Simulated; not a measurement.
A plane-wave DFT run (scalar-relativistic PAW potentials unless the input names others): input and command.

```yaml
crystal:
  lattice:
    - [-4.2214347067, 0.0, 0.0]
    - [-2.1107173534, -3.6558696964, 0.0]
    - [0.0, 0.0, 15.9477823597]
  atoms:
    - { symbol: Cd, position: [0.0, 1.0, 0.2186476785], spin: 2.0 }
    - { symbol: Cd, position: [0.0, 1.0, 0.6559430355] }
    - { symbol: I, position: [0.3333333333, 0.3333333333, 0.7627663091] }
    - { symbol: I, position: [0.3333333333, 0.3333333333, 0.3254709522] }
    - { symbol: I, position: [0.6666666667, 0.6666666667, 0.1118244048] }
    - { symbol: I, position: [0.6666666667, 0.6666666667, 0.5491197618] }
basis:
  ecutwfc: 420
kpoints:
  mp_grid: { grid: [7, 7, 2] }
hamiltonian:
  xc: pbesol
scf:
  occupations: { method: gaussian, width: 0.05 }
  max_iter: 80
output:
  forces: true
  eigenvalues: true
  stress: true
```

```bash
dft run input.yaml --threads 2 --pin off --max-ram 5120MiB --backend cpu --events-out ev --progress --plain --runs-dir out
```

Will this input run?

The program refuses it, because of a moment without spin polarisation (crystal.atoms[0].spin: not typed → 2.0). Without that key it is accepted.

Abridged log:
```
Error: inconsistent input (magnetization.spin_polarized): false but per-atom `spin:`, `per_species`, `initial_magnetization`, `magnetic_field`, or `spin_locking` is set
```